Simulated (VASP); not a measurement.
# TiSi (Cmmm) in VASP: further runs, part 2 of 2

VASP 6.6.1. Earlier steps stand in the parts before.

## Step 3: Equation of state, LDA, 13.18 Å³/atom (a relaxed cell with its volume scaled by 0.96)

Contents of INCAR:

```
SYSTEM = TiSi
  PREC = Accurate
  ENCUT = 520
  EDIFF = 1E-6
  ISMEAR = -1
  SIGMA = 0.05
  LREAL = .FALSE.
  LASPH = .TRUE.
  NELM = 80
  ALGO = Normal
  ISIF = 2
  LWAVE = .FALSE.
  LCHARG = .FALSE.
```

Contents of KPOINTS:

```
regular mesh
0
G
  8 8 6
  0 0 0
```

Contents of POSCAR:

```
TiSi                                    
1.0
    1.7770482389     -1.9809532471      0.0000000000
    1.7770482389      1.9809532471      0.0000000000
    0.0000000000      0.0000000000      3.7444597398
  Ti              Si            
     1     1
Direct
     0.5000000000000000    0.5000000000000000    0.0000000000000000
     0.0000000000000000    0.0000000000000000    0.5000000000000000
```

Potentials or basis: VASP PAW LDA potentials, release 64 (Ti_sv, Si).

Command:

```sh
> cat potpaw_LDA.64/Ti_sv/POTCAR potpaw_LDA.64/Si/POTCAR > POTCAR
> mpirun -np 1 vasp_std > vasp.out
```

OUTCAR:

```text
SYSTEM = TiSi
   PREC = Accurate
   ENCUT = 520
   EDIFF = 1E-6
   ISMEAR = -1
   LREAL = .FALSE.
   LASPH = .TRUE.
   NELM = 80
   ISIF = 2

 ion  position               nearest neighbor table
   1  0.500  0.500  0.000-   2 2.58   2 2.58   2 2.58   2 2.58   2 2.73   2 2.73   2 2.73   2 2.73

   2  0.000  0.000  0.500-   1 2.58   1 2.58   1 2.58   1 2.58   1 2.73   1 2.73   1 2.73   1 2.73

  LATTYP: Found a base centered orthorhombic cell.
 ALAT       =     3.5540964778
 B/A-ratio  =     1.1147436540
 C/A-ratio  =     1.0535616473

  Lattice vectors:

 A1 = (   1.7770482389,  -1.9809532471,   0.0000000000)
 A2 = (   1.7770482389,   1.9809532471,   0.0000000000)
 A3 = (   0.0000000000,   0.0000000000,   3.7444597398)

Analysis of symmetry for initial positions (statically):
=====================================================================
 Subroutine PRICEL returns:
 Original cell was already a primitive cell.

 Routine SETGRP: Setting up the symmetry group for a
 base centered orthorhombic supercell.

 Subroutine GETGRP returns: Found  8 space group operations
 (whereof  8 operations were pure point group operations)
 out of a pool of  8 trial point group operations.

The static configuration has the point symmetry D_2h.

Analysis of symmetry for dynamics (positions and initial velocities):
=====================================================================
 Subroutine PRICEL returns:
 Original cell was already a primitive cell.

 Routine SETGRP: Setting up the symmetry group for a
 base centered orthorhombic supercell.

 Subroutine GETGRP returns: Found  8 space group operations
 (whereof  8 operations were pure point group operations)
 out of a pool of  8 trial point group operations.

The dynamic configuration has the point symmetry D_2h.

 Subroutine INISYM returns: Found  8 space group operations
 (whereof  8 operations are pure point group operations),
 and found     1 'primitive' translations

----------------------------------------------------------------------------------------

                                     Primitive cell

  volume of cell :      26.3629

  direct lattice vectors                    reciprocal lattice vectors
     1.777048239 -1.980953247  0.000000000     0.281365463 -0.252403736  0.000000000
     1.777048239  1.980953247  0.000000000     0.281365463  0.252403736  0.000000000
     0.000000000  0.000000000  3.744459740     0.000000000  0.000000000  0.267061224

  length of vectors
     2.661217054  2.661217054  3.744459740     0.377986996  0.377986996  0.267061224

  position of ions in fractional coordinates (direct lattice)
     0.500000000  0.500000000  0.000000000
     0.000000000  0.000000000  0.500000000

  ion indices of the primitive-cell ions
   primitive index   ion index
                 1           1
                 2           2

----------------------------------------------------------------------------------------

 KPOINTS: regular mesh

Automatic generation of k-mesh.
 Grid dimensions read from file:
 generate k-points for:    8    8    6

 Generating k-lattice:

  Cartesian coordinates                     Fractional coordinates (reciprocal lattice)
     0.035170683 -0.031550467  0.000000000     0.125000000  0.000000000  0.000000000
     0.035170683  0.031550467  0.000000000     0.000000000  0.125000000  0.000000000
     0.000000000  0.000000000  0.044510204     0.000000000  0.000000000  0.166666667

  Length of vectors
     0.047248375  0.047248375  0.044510204

  Shift w.r.t. Gamma in fractional coordinates (k-lattice)
     0.000000000  0.000000000  0.000000000

 Subroutine IBZKPT returns following result:
 ===========================================

 Found     84 irreducible k-points:

 Following reciprocal coordinates:
            Coordinates               Weight
  0.000000  0.000000  0.000000      1.000000
  0.125000  0.000000  0.000000      4.000000
  0.250000  0.000000  0.000000      4.000000
  0.375000  0.000000  0.000000      4.000000
  0.500000  0.000000  0.000000      2.000000
  0.125000  0.125000  0.000000      2.000000
[... 16 lines left out ...]
  0.125000  0.000000  0.166667      8.000000
  0.250000  0.000000  0.166667      8.000000
 [... further k-points ...]
   k-points           NKPTS =     84   k-points in BZ     NKDIM =     84   number of bands    NBANDS=     12
   number of dos      NEDOS =    301   number of ions     NIONS =      2
   total plane-waves  NPLWV =  11200
   dimension x,y,z NGX =    20 NGY =   20 NGZ =   28
   dimension x,y,z NGXF=    40 NGYF=   40 NGZF=   56
   ions per type =               1   1
   NGX,Y,Z   is equivalent  to a cutoff of  12.49, 12.49, 12.43 a.u.
   NGXF,Y,Z  is equivalent  to a cutoff of  24.99, 24.99, 24.86 a.u.
 SYSTEM =  TiSi
   PREC   = accura    normal or accurate (medium, high low for compatibility)
   ISTART =      0    job   : 0-new  1-cont  2-samecut
   ICHARG =      2    charge: 1-file 2-atom 10-const
   ISPIN  =      1    spin polarized calculation?
   LNONCOLLINEAR =      F non collinear calculations
   LSORBIT =      F    spin-orbit coupling
   LASPH  =      T    aspherical Exc in radial PAW
   ENCUT  =  520.0 eV  38.22 Ry    6.18 a.u.   4.95  4.95  6.96*2*pi/ulx,y,z
   NELM   =     80;   NELMIN=  2; NELMDL= -5     # of ELM steps
   EDIFF  = 0.1E-05   stopping-criterion for ELM
   LREAL  =      F    real-space projection
[... 7 lines left out ...]
   TEBEG  =    0.0;   TEEND  =   0.0 temperature during run
   PSTRESS=    0.0 pullay stress
   NELECT =      16.0000    total number of electrons
   NUPDOWN=      -1.0000    fix difference up-down
   EMIN   =  10.00;   EMAX   =-10.00  energy-range for DOS
   EFERMI =   0.00;   METHOD = LEGACY
   ISMEAR =    -1;   SIGMA  =   0.05  broadening in eV -4-tet -1-fermi 0-gaus
   EFERMI_NEDOS =   21; number of points for ismear=-14 and -15
   IALGO  =     38    algorithm
   IMIX   =      4    mixing-type and parameters
     AMIX     =   0.40;   BMIX     =  1.00
     AMIX_MAG =   1.60;   BMIX_MAG =  1.00
  volume/ion in A,a.u.               =      13.18        88.95
  Fermi-wavevector in a.u.,A,eV,Ry     =   1.386066  2.619285 26.139232  1.921179
  Thomas-Fermi vector in A             =   2.510417
   LORBIT       =      0    0 simple, 1 ext, 2 COOP (PROOUT), +10 PAW based schemes
   GGA     = CA    functional components
   LHFCALC =     F    Hartree Fock is set to
   AEXX    =    0.0000 exact exchange contribution
   IVDW    =     0    specifies the selected vdW correction
   LEPSILON=     F    determine dielectric tensor
   LRPA    =     F    only Hartree local field effects (RPA)
 non-spin polarized calculation
  energy-cutoff  :      520.00
  volume of cell :       26.36
 maximum number of plane-waves:       744
   NGX =  9   NGY =  9   NGZ = 13

 number of electron      15.9999994 magnetization

 Free energy of the ion-electron system (eV)
  ---------------------------------------------------
  ext. energy  EPLUGINS =         0.00000000
  ---------------------------------------------------
  free energy    TOTEN  =       -15.75361788 eV

  energy without entropy =      -15.74623702  energy(sigma->0) =      -15.74992745

 E-fermi :  11.4164     XC(G=0): -12.4133

 val. band max:       11.3904379097   @ k =   0.3750   0.3750   0.1667
 cond. band min:      11.4808652178   @ k =   0.5000   0.2500   0.3333
 fundamental gap:      0.0904273081
 Fermi energy:        11.4164494853

 k-point     1 :       0.0000    0.0000    0.0000
  band No.  band energies     occupation
      1     -44.4973      2.00000
      2     -21.3110      2.00000
      3     -20.7370      2.00000
      4     -20.6283      2.00000
      5      -1.0330      2.00000
      6       8.5630      2.00000
      7       9.4242      2.00000
      8       9.8868      2.00000
      9      13.3199      0.00000
     10      13.8589      0.00000
     11      14.8464      0.00000
     12      17.4108      0.00000
[... 331 lines left out ...]
 k-point    24 :       0.2500    0.0000    0.1667
  band No.  band energies     occupation
      1     -44.4349      2.00000
      2     -21.2652      2.00000
      3     -21.1288      2.00000
      4     -20.6439      2.00000
      5       0.5224      2.00000
      6       7.7655      2.00000
      7       8.9494      2.00000
      8      10.2341      2.00000
      9      13.5222      0.00000
     10      13.5955      0.00000
     11      13.8169      0.00000
     12      14.7529      0.00000

 [... further k-points ...]
[... 5 lines left out ...]
  --------------------------------------------------------------------------------------
  -------------------------------------------------------------------------------------
  Total        1.0878349      0.9681068      1.2884563      0.0000000      0.0000000      0.0000000
  in kB       66.1121020     58.8357457     78.3046706      0.0000000      0.0000000      0.0000000
  external PRESSURE =      67.7508394 kB  Pullay stress =       0.0000000 kB

 VOLUME and BASIS-vectors are now :
 -----------------------------------------------------------------------------
  energy-cutoff  :      520.00
  volume of cell :       26.36
      direct lattice vectors                 reciprocal lattice vectors
     1.777048239 -1.980953247  0.000000000     0.281365463 -0.252403736  0.000000000
     1.777048239  1.980953247  0.000000000     0.281365463  0.252403736  0.000000000
     0.000000000  0.000000000  3.744459740     0.000000000  0.000000000  0.267061224

 POSITION                                       TOTAL-FORCE (eV/Angst)
 -----------------------------------------------------------------------------------
      1.77705      0.00000      0.00000         0.000000      0.000000      0.000000
      0.00000      0.00000      1.87223         0.000000      0.000000      0.000000
 -----------------------------------------------------------------------------------
    total drift:                                0.000000      0.000000     -0.000000

  FREE ENERGIE OF THE ION-ELECTRON SYSTEM (eV)
  ---------------------------------------------------
  free  energy   TOTEN  =       -15.7536178769 eV

  energy  without entropy=      -15.7462370232  energy(sigma->0) =      -15.74992745
```

OSZICAR:

```text
N       E                     dE             d eps       ncg     rms          rms(c)
DAV:   1     0.110371423251E+03    0.11037E+03   -0.85779E+03  2016   0.152E+03
DAV:   2    -0.656047632019E+01   -0.11693E+03   -0.11287E+03  2040   0.356E+02
DAV:   3    -0.166032808024E+02   -0.10043E+02   -0.96568E+01  3664   0.910E+01
DAV:   4    -0.170626242267E+02   -0.45934E+00   -0.45614E+00  2556   0.160E+01
DAV:   5    -0.170785163454E+02   -0.15892E-01   -0.15887E-01  2936   0.286E+00    0.126E+01
DAV:   6    -0.158842718466E+02    0.11942E+01   -0.73229E+00  2528   0.349E+01    0.416E+00
DAV:   7    -0.157658314085E+02    0.11844E+00   -0.71493E-01  2408   0.107E+01    0.318E+00
DAV:   8    -0.157533882064E+02    0.12443E-01   -0.11432E-01  2212   0.355E+00    0.488E-01
DAV:   9    -0.157530217372E+02    0.36647E-03   -0.13378E-02  2744   0.135E+00    0.319E-01
DAV:  10    -0.157536462411E+02   -0.62450E-03   -0.17698E-03  2540   0.493E-01    0.638E-02
DAV:  11    -0.157536186253E+02    0.27616E-04   -0.17248E-04  2400   0.146E-01    0.490E-02
DAV:  12    -0.157536180935E+02    0.53176E-06   -0.23785E-05  2440   0.568E-02    0.743E-03
DAV:  13    -0.157536178769E+02    0.21659E-06   -0.83768E-07  1384   0.136E-02
   1 F= -.15753618E+02 E0= -.15749927E+02  d E =-.738085E-02
```

stdout:

```text
POSCAR found type information on POSCAR TiSi
 POSCAR found :  2 types and       2 ions
 scaLAPACK will be used
 LDA part: xc-table for (Slater(with rela. corr.)+CA(PZ))
 , standard interpolation
 POSCAR, INCAR and KPOINTS ok, starting setup
 FFT: planning ... GRIDC
 FFT: planning ... GRID_SOFT
 FFT: planning ... GRID
 WAVECAR not read
 entering main loop
```

Run time: 15 s. Hardware: 1 thread of Intel Xeon Platinum 8259CL at 2.50GHz (Skylake/Cascade Lake), shared host; peak memory 0.14 GiB.

Results:

- Free energy: -15.7536 eV
- Pressure: 6.8 GPa
- Band gap on the k mesh: none (metal or under the smearing width)

## Step 4: Equation of state, LDA, 13.46 Å³/atom (a relaxed cell with its volume scaled by 0.98)

INCAR is that of step 3.

KPOINTS is that of step 3.

Contents of POSCAR:

```
TiSi                                    
1.0
    1.7893041313     -1.9946154253      0.0000000000
    1.7893041313      1.9946154253      0.0000000000
    0.0000000000      0.0000000000      3.7702844161
  Ti              Si            
     1     1
Direct
     0.5000000000000000    0.5000000000000000    0.0000000000000000
     0.0000000000000000    0.0000000000000000    0.5000000000000000
```

Command:

```sh
> cat potpaw_LDA.64/Ti_sv/POTCAR potpaw_LDA.64/Si/POTCAR > POTCAR
> mpirun -np 1 vasp_std > vasp.out
```

Run time: 15 s. Hardware: 1 thread of Intel Xeon Platinum 8259CL at 2.50GHz (Skylake/Cascade Lake), shared host; peak memory 0.14 GiB.

It converged, with:

| Property | Result |
| --- | --- |
| Free energy | -15.7709 eV |
| Pressure | 3.2 GPa |
| Band gap on the k mesh | none (metal or under the smearing width) |

## Step 5: Equation of state, LDA, 13.73 Å³/atom

INCAR is that of step 4.

KPOINTS is that of step 4.

Contents of POSCAR:

```
TiSi                                    
1.0
    1.8013943908     -2.0080929654      0.0000000000
    1.8013943908      2.0080929654      0.0000000000
    0.0000000000      0.0000000000      3.7957600836
  Ti              Si            
     1     1
Direct
     0.5000000000000000    0.5000000000000000    0.0000000000000000
     0.0000000000000000    0.0000000000000000    0.5000000000000000
```

Command:

```sh
> cat potpaw_LDA.64/Ti_sv/POTCAR potpaw_LDA.64/Si/POTCAR > POTCAR
> mpirun -np 1 vasp_std > vasp.out
```

It took 15 s on 1 thread of Intel Xeon Platinum 8259CL at 2.50GHz (Skylake/Cascade Lake), shared host; peak memory 0.14 GiB.

It converged, with:

```
Free energy            : -15.7765 eV
Pressure               : 0.0 GPa
Band gap on the k mesh : none (metal or under the smearing width)
```

## Step 6: Equation of state, LDA, 14.01 Å³/atom (a relaxed cell with its volume scaled by 1.02)

INCAR is that of step 5.

KPOINTS is that of step 5.

Contents of POSCAR:

```
TiSi                                    
1.0
    1.8133245027     -2.0213919819      0.0000000000
    1.8133245027      2.0213919819      0.0000000000
    0.0000000000      0.0000000000      3.8208983002
  Ti              Si            
     1     1
Direct
     0.5000000000000000    0.5000000000000000    0.0000000000000000
     0.0000000000000000    0.0000000000000000    0.5000000000000000
```

Potentials or basis: VASP PAW LDA potentials, release 64 (Ti_sv, Si).

Command:

```sh
> cat potpaw_LDA.64/Ti_sv/POTCAR potpaw_LDA.64/Si/POTCAR > POTCAR
> mpirun -np 1 vasp_std > vasp.out
```

It took 16 s on 1 thread of Intel Xeon Platinum 8259CL at 2.50GHz (Skylake/Cascade Lake), shared host; peak memory 0.14 GiB.

The run converged. Its results:

* Free energy: -15.7716 eV
* Pressure: -2.9 GPa
* Band gap on the k mesh: none (metal or under the smearing width)

## Step 7: Equation of state, LDA, 14.28 Å³/atom (a relaxed cell with its volume scaled by 1.04)

INCAR is that of step 6.

KPOINTS is that of step 6.

Contents of POSCAR:

```
TiSi                                    
1.0
    1.8250996670     -2.0345182717      0.0000000000
    1.8250996670      2.0345182717      0.0000000000
    0.0000000000      0.0000000000      3.8457100234
  Ti              Si            
     1     1
Direct
     0.5000000000000000    0.5000000000000000    0.0000000000000000
     0.0000000000000000    0.0000000000000000    0.5000000000000000
```

Command:

```sh
> cat potpaw_LDA.64/Ti_sv/POTCAR potpaw_LDA.64/Si/POTCAR > POTCAR
> mpirun -np 1 vasp_std > vasp.out
```

It took 17 s on 1 thread of Intel Xeon Platinum 8259CL at 2.50GHz (Skylake/Cascade Lake), shared host; peak memory 0.15 GiB.

Results (log left out):

```
Free energy            : -15.7570 eV
Pressure               : -5.6 GPa
Band gap on the k mesh : none (metal or under the smearing width)
```

## Step 8: Equation of state, LDA

Potentials or basis: VASP PAW LDA potentials, release 64 (Ti_sv, Si).

No new run: the results of the series are fitted here.

Results:

```yaml
Equilibrium_volume: 13.74 Å³/atom
Bulk_modulus_at_fixed_shape_and_positions: 154 GPa
Pressure_derivative_of_the_bulk_modulus: "3.5 (rough: it moves with the points fitted)"
```

Energy against volume, from the lowest point:
| volume (Å³/atom) | energy (meV/atom) |
| --- | --- |
| 13.181 | 11.45 |
| 13.456 | 2.83 |
| 13.731 | 0.00 |
| 14.005 | 2.47 |
| 14.280 | 9.76 |

Caveat: the cell was scaled at fixed shape and fractional positions, which overstates the stiffness of a crystal with free parameters, most of all of layers and chains.
